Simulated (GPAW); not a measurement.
# HfS2 (P-3m1) in GPAW: a series of runs, part 2 of 2

GPAW 26.7.0. Earlier steps stand in the parts before.

## 4. Band structure, PBE, spin-orbit coupling, no magnetisation

run.py

```python
import numpy as np
from ase.dft.bandgap import bandgap
from ase.io import read, write
from ase.units import GPa
from gpaw import GPAW, PW
from gpaw.spinorbit import soc_eigenstates

atoms = read('POSCAR')

calc = GPAW(mode=PW(600),
            xc='PBE',
            kpts={'size': (6, 6, 3), 'gamma': True},
            occupations={'name': 'fermi-dirac', 'width': 0.05},
            nbands=24,
            convergence={'density': 1e-05, 'energy': 1e-05},
            maxiter=150,
            txt='gpaw.txt')
atoms.calc = calc
energy = atoms.get_potential_energy()
forces = atoms.get_forces()
stress = atoms.get_stress()
calc.write('gs.gpw')
write('result.traj', atoms)
print(f'Energy: {energy:.6f} eV')
print('Forces (eV/A):')
print(forces.round(4))
print('Stress (GPa):', (stress / GPa).round(3))
print('Fermi level:', round(calc.get_fermi_level(), 4), 'eV')
print(f'Gap: {bandgap(calc)[0]:.4f} eV, direct: {bandgap(calc, direct=True)[0]:.4f} eV')

path = atoms.cell.bandpath('GMKGALHA,LM,KH', npoints=100, eps=1e-4)
bs_calc = calc.fixed_density(kpts=path, symmetry='off', nbands=38,
                             convergence={'bands': 'CBM+6.0', 'eigenstates': 1e-6}, txt='bands.txt')
bs = bs_calc.band_structure()
bs.write('bs.json')
print(f'Gap on the path: {bandgap(bs_calc)[0]:.4f} eV')

soc = soc_eigenstates(bs_calc, theta=54.7, phi=45)
np.savetxt('soc_bands.dat', soc.eigenvalues(), fmt='%.4f')
mesh = soc_eigenstates('gs.gpw', theta=54.7, phi=45)
np.savetxt('soc_mesh.dat', mesh.eigenvalues(), fmt='%.4f')
print('Fermi level with spin-orbit coupling:', round(mesh.fermi_level, 4), 'eV')
```

POSCAR

```
HfS2
1.0
    3.6396641800      0.0000000000      0.0000000000
   -1.8198320900      3.1520416411      0.0000000000
    0.0000000000      0.0000000000      6.0555624700
Hf S
1 2
Direct
    0.0000000000      0.0000000000      0.0000000000
    0.3333333333      0.6666666667      0.2360479500
    0.6666666667      0.3333333333      0.7639520500
```

Potentials or basis: GPAW PAW data sets (gpaw-data 1.2.1), pw.

Run with:

```bash
$ OMP_NUM_THREADS=1 python run.py
```

gpaw.txt:

```text
__  _  _
 | _ |_)|_||  |
 |__||  | ||/\| - 26.7.0

Input parameters:
  mode=PW(ecut=600.0),
  convergence={'density': 1e-05, 'energy': 1e-05},
  kpts=MonkhorstPack(size=(6, 6, 3), gamma=True),
  maxiter=150,
  nbands=24,
  occupations=Occupations(name='fermi-dirac', width=0.05),
  xc=XC(name='PBE')

Diagonalizing LCAO Hamiltonian
Converting LCAO to pw mode

            S

        S

       Hf

Atoms  # Å, Bohr magnetons
|   | symbol |         x |        y |        z |    initial magnetic moments |
|---|--------|-----------|----------|----------|-----------------------------|
| 0 |     Hf |  0.000000 | 0.000000 | 0.000000 | ( 0.0000,  0.0000,  0.0000) |
| 1 |      S | -0.000000 | 2.101361 | 1.429403 | ( 0.0000,  0.0000,  0.0000) |
| 2 |      S |  1.819832 | 1.050681 | 4.626159 | ( 0.0000,  0.0000,  0.0000) |

Unit cell  # Å
| periodic |         x |        y |        z |  lengths |     angles |
|----------|-----------|----------|----------|----------|------------|
|      yes |  3.639664 | 0.000000 | 0.000000 | 3.639664 |  90.000000 |
|      yes | -1.819832 | 3.152042 | 0.000000 | 3.639664 |  90.000000 |
|      yes |  0.000000 | 0.000000 | 6.055562 | 6.055562 | 120.000000 |

Number of symmetries: 12
Symmetry operations  # r_c * U_cc + t_c -> r_c
|    | kind |            matrix            |
|----|------|------------------------------|
|  0 |  σ   |  1, 1, 0,  0,-1, 0,  0, 0, 1 |
|  1 |  S6  |  1, 1, 0, -1, 0, 0,  0, 0,-1 |
|  2 |  E   |  1, 0, 0,  0, 1, 0,  0, 0, 1 |
|  3 |  C2  |  1, 0, 0, -1,-1, 0,  0, 0,-1 |
|  4 |  C2  |  0, 1, 0,  1, 0, 0,  0, 0,-1 |
|  5 |  C3  |  0, 1, 0, -1,-1, 0,  0, 0, 1 |
|  6 |  S6  |  0,-1, 0,  1, 1, 0,  0, 0,-1 |
|  7 |  σ   |  0,-1, 0, -1, 0, 0,  0, 0, 1 |
|  8 |  σ   | -1, 0, 0,  1, 1, 0,  0, 0, 1 |
|  9 |  i   | -1, 0, 0,  0,-1, 0,  0, 0,-1 |
| 10 |  C3  | -1,-1, 0,  1, 0, 0,  0, 0, 1 |
| 11 |  C2  | -1,-1, 0,  0, 1, 0,  0, 0,-1 |

BZ-sampling:
  Number of BZ points: 108
  Number of IBZ points: 17

  Monkhorst-Pack size: [6, 6, 3]
  Monkhorst-Pack shift: [0.08333333333333333, 0.08333333333333333, 0.0]

K-points  # in reciprocal-cell coordinates
|     |                                coordinates |     weight |
|-----|--------------------------------------------|------------|
|   0 | (  0.00000000,   0.00000000,   0.00000000) | 0.00925926 |
|   1 | (  0.00000000,   0.00000000,   0.33333333) | 0.01851852 |
|   2 | (  0.16666667,   0.00000000,  -0.33333333) | 0.05555556 |
|   3 | (  0.16666667,   0.00000000,   0.00000000) | 0.05555556 |
|   4 | (  0.16666667,   0.00000000,   0.33333333) | 0.05555556 |
|   5 | (  0.33333333,  -0.16666667,   0.00000000) | 0.05555556 |
|   6 | (  0.33333333,  -0.16666667,   0.33333333) | 0.11111111 |
|   7 | (  0.33333333,   0.00000000,  -0.33333333) | 0.05555556 |
|   8 | (  0.33333333,   0.00000000,   0.00000000) | 0.05555556 |
|   9 | (  0.33333333,   0.00000000,   0.33333333) | 0.05555556 |
| ... |                                            |            |
|  16 | (  0.50000000,   0.50000000,   0.33333333) | 0.05555556 |

Plane wave coefficients: 2331
Cutoff: 600.0 eV

Spin-components: 1 (collinear spins)
Bands:           24
Projectors:      16
Spin-degeneracy: 2
Datatype:        complex128

Parallelization:
  kpt:    1
  domain: 1
  band:   1

Density:
  Valence electrons: 24.0
  Components: 1
  Grid points: [21 21 35]
  Charge: 0.0  # |e|

Potential:
  Grid points: [21 21 35]

species:
  Hf:
    name:    Hafnium
    Z:       72.0
    valence: 12
    core:    60
    charge:  0.0  # [|e|]
    compensation charges:
      type: gauss
      rc: 0.41  # [Å]
      lmax: 2
    cutoffs:
      filter: 2.36  # [Å]
      core: 4.02  # [Å]
    projectors
    | kind |    occ | energy [eV] | rcut [Å] |
    |------|--------|-------------|----------|
    |   5s |  2.000 |     -66.831 |    1.397 |
    |   6s |  2.000 |      -5.097 |    1.397 |
    |   5p |  6.000 |     -35.599 |    1.307 |
    |   6p |  0.000 |      -1.401 |    1.307 |
    |   5d |  2.000 |      -2.699 |    1.334 |
    |    d |        |      24.513 |    1.334 |

    Using partial waves for Hf as LCAO basis

  S:
    name:    Sulfur
    Z:       16.0
    valence: 6
    core:    10
    charge:  0.0  # [|e|]
    compensation charges:
      type: gauss
      rc: 0.24  # [Å]
      lmax: 2
    cutoffs:
      filter: 1.77  # [Å]
      core: 1.66  # [Å]
    projectors
    | kind |    occ | energy [eV] | rcut [Å] |
    |------|--------|-------------|----------|
    |   3s |  2.000 |     -17.254 |    0.974 |
    |   3p |  4.000 |      -7.008 |    0.979 |
    |    s |        |       9.957 |    0.974 |
    |    p |        |      20.203 |    0.979 |
    |    d |        |       0.000 |    0.900 |

    Using partial waves for S as LCAO basis

Reference energy: -431601.355070  # eV

eigensolver:
  PPCG
  Converge bands: occupied
  niter=2

density mixing:
  MSR1-Mixer
  Pratt-step length: 0.05
  Maximum mixing coefficient: 0.75
  Old densities: 10
  SVD Regularization: 0.005
  Good broyden scale: 1.0
  Trust region scale: 1.0
  Backstep threshold: 4.0
  History deletion threshold: 6.0
  Fourier metric: weight=20.0, sigma=0.015

occupation numbers:
  Fermi-Dirac:
    width: 0.0500  # eV

poisson solver:
  ecut: 4800.0  # eV

xc functional:
  name: PBE with 2 nearest neighbor stencil

convergence criteria:
- Maximum integral of absolute [dens]ity change: 1e-05 electrons / valence electron
- Maximum [total energy] change in last 3 cyles: 1e-05 eV / valence electron
- Maximum integral of absolute [eigenst]ate change: 4e-08 eV^2 / valence electron
maximum number of iterations: 150

SCF iterations
|iter     | |      energy | eigst |  dens |
|---------|-|-------------|-------|-------|
|iter:   1| |  -21.237504 | -0.04 |       |
|iter:   2| |  -21.049092 | -1.89 | -1.01 |
|iter:   3| |  -20.420023 | -1.31 | -1.06 |
|iter:   4| |  -20.418629 | -2.52 | -1.58 |
|iter:   5| |  -20.415057 | -3.31 | -1.83 |
|iter:   6| |  -20.414627 | -3.68 | -2.08 |
|iter:   7| |  -20.414638 | -5.49 | -3.31 |
|iter:   8| |  -20.414640c| -6.80 | -3.72 |
|iter:   9| |  -20.414640c| -7.90c| -4.63 |
|iter:  10| |  -20.414640c| -8.72c| -5.48c|

Converged in 10 steps
Energy contributions relative to reference atoms: (reference = -431601.355070)

Energy contributions:
  Kinetic:          22.284893
  Coulomb:         -24.671300
  Zero:             -0.207742
  External:          0.000000
  Xc:              -17.820490
  Entropy:          -0.000001
  Spinorbit:         0.000000
  ----------------------------
  Free energy:     -20.414640
  Extrapolated:    -20.414640

dipole moment: (-6.613688, -11.455244, -22.007306)  # |e|*Ang

Fermi level: 5.425
Eigenvalues  # (at kpt = [0.000, 0.000, 0.000])
| band index |      eig [eV] | occ [0-2] |
|------------|---------------|-----------|
|          0 |       -57.059 |     2.000 |
|        ... |               |           |
|          4 |        -8.169 |     2.000 |
|          5 |        -6.526 |     2.000 |
|          6 |         0.289 |     2.000 |
|          7 |         2.075 |     2.000 |
|          8 |         2.075 |     2.000 |
|          9 |         4.757 |     2.000 |
[... 8 lines left out ...]
|         18 |        10.717 |     0.000 |
|         19 |        14.417 |     0.000 |
|        ... |               |           |
|         23 |        18.950 |     0.000 |

Gap: 1.276 eV
Transition (v -> c):
  (s=0, k=0, n=11, [0.00, 0.00, 0.00]) -> (s=0, k=16, n=12, [0.50, 0.50, 0.33])
Direct/indirect transitions are different
Direct gap: 1.973 eV
Transition at: (s=0, k=7, n=11, [0.33, 0.00, -0.33])

Forces  # eV/Ang
|       x |        y |        z |
|---------|----------|----------|
| 0.00000 | -0.00000 |  0.00000 |  # Hf   0
| 0.00000 |  0.00000 |  0.23637 |  # S    1
| 0.00000 |  0.00000 | -0.23637 |  # S    2

Stress tensor  # eV/Ang^3
|         x |         y |         z |
|-----------|-----------|-----------|
| -0.011513 |  0.000000 |  0.000000 |
|  0.000000 | -0.011513 | -0.000000 |
|  0.000000 | -0.000000 | -0.015661 |

# Writing to gs.gpw (mode='')
```

What came out:

| Item | Value |
| --- | --- |
| Free energy | -20.4146 eV |
| Pressure | 2.1 GPa |
| Largest force | 0.236 eV/Å |
| Band gap on the k mesh | 1.18 eV, indirect (least direct gap 1.91 eV) |
| Band gap along the path | 1.13 eV, indirect (least direct gap 1.91 eV) |

Forces on the atoms (eV/Å):
```
Hf   0.000  0.000  0.000
S    0.000  0.000  0.236
S    0.000  0.000 -0.236
```

Levels at the corners of the path, in eV from the valence-band top:
```
point  band 20  band 21  band 22  band 23  band 24  band 25  band 26  band 27  band 28  band 29
    Γ    -0.23    -0.05    -0.05     0.00     0.00     1.91     1.91     1.96     1.96     2.69
    M    -2.42    -1.79    -1.79    -1.23    -1.23     1.27     1.27     3.84     3.84     4.13
    K    -2.11    -2.04    -2.04    -1.61    -1.61     2.54     2.54     3.54     3.54     3.81
    Γ    -0.23    -0.05    -0.05     0.00     0.00     1.91     1.91     1.96     1.96     2.69
    A    -1.65    -0.25    -0.25    -0.09    -0.09     1.90     1.90     1.93     1.93     2.93
    L    -2.31    -1.17    -1.17    -0.85    -0.85     1.13     1.13     3.85     3.85     4.14
    H    -2.03    -1.80    -1.80    -1.79    -1.79     2.69     2.69     3.27     3.28     3.52
    A    -1.65    -0.25    -0.25    -0.09    -0.09     1.90     1.90     1.93     1.93     2.93
    L    -2.31    -1.17    -1.17    -0.85    -0.85     1.13     1.13     3.85     3.85     4.14
    M    -2.42    -1.79    -1.79    -1.23    -1.23     1.27     1.27     3.84     3.84     4.13
    K    -2.11    -2.04    -2.04    -1.61    -1.61     2.54     2.54     3.54     3.54     3.81
    H    -2.03    -1.80    -1.80    -1.79    -1.79     2.69     2.69     3.27     3.28     3.52
```

Caveat: spin-orbit coupling was added after a scalar SCF, so levels and gaps hold it while energy, forces, pressure and moments don't; this program's spin-orbit splittings come out too wide for heavy elements; this functional lacks dispersion, which binds the layers, so the pressure and a relaxed spacing across them are unreliable.

## 5. Summary

```tsv
level	potentials or basis	spin	band points	spin axis theta (degrees)	spin axis phi (degrees)	soc after scf	gap on the mesh (eV)	pressure (GPa)	largest force (eV/Å)
PBE	PAW data sets generated in the run's folder for this functional, pw	off	100	-	-	-	1.28	2.1	0.24
optPBE-vdW	GPAW PAW data sets (gpaw-data 1.2.1), pw	SOC, no magnetisation	80	0	0	second variation	1.22	-	0.49
PBE	GPAW PAW data sets (gpaw-data 1.2.1), pw	SOC, no magnetisation	100	54.7	45	second variation	1.18	2.1	0.24
```

Alike in all rows: task band structure; cell as given; k mesh 6 × 6 × 3; cutoff (eV) 600; smearing fermi-dirac 0.05 eV.

Caveats: this functional lacks dispersion, which binds the layers, so the pressure and a relaxed spacing across them are unreliable (some runs); spin-orbit coupling was added after a scalar SCF, so levels and gaps hold it while energy, forces, pressure and moments don't (some runs); this program's spin-orbit splittings come out too wide for heavy elements (some runs); spin-orbit coupling is left out, which moves the levels of the heavy elements (some runs); the mesh misses the band edges, which the band path finds closer together (some runs); the PAW data sets were made with another functional, which shifts forces and pressure a little (some runs).

Absolute energies hang on the potentials; compare differences alone.

## 6. How close it comes

Step 2. A measured gap of HfS2 is 1.96 eV (indirect; quoted in “Stress-Tuned Optical Transitions in Layered 1T-MX2 (M= Hf, Zr, Sn; X= S, Se) Crystals”, 2022, arxiv:2210.12074); the calculated 1.18 eV misses it by -0.78 eV. Spin-orbit coupling on Hf is left out. The value is that of PBE, without temperature or zero-point motion. Semilocal functionals fall short of measured gaps as a rule. The cell is a database's relaxed one, not the measured one, which moves gaps too.

Step 3. A measured gap of HfS2 is 1.96 eV (indirect; quoted in “Stress-Tuned Optical Transitions in Layered 1T-MX2 (M=Hf, Zr, Sn; X=S, Se) Crystals”, 2022, pmc:9565717); the calculated 1.17 eV misses it by -0.79 eV. The value is that of optPBE-vdW, without temperature or zero-point motion. The cell is a database's relaxed one, not the measured one, which moves gaps too.

Step 4. A measured gap of HfS2 is 1.96 eV (indirect; quoted in “Stress-Tuned Optical Transitions in Layered 1T-MX2 (M= Hf, Zr, Sn; X= S, Se) Crystals”, 2022, arxiv:2210.12074); the calculated 1.13 eV misses it by -0.83 eV. The value is that of PBE, without temperature or zero-point motion. Semilocal functionals fall short of measured gaps as a rule. The cell is a database's relaxed one, not the measured one, which moves gaps too.
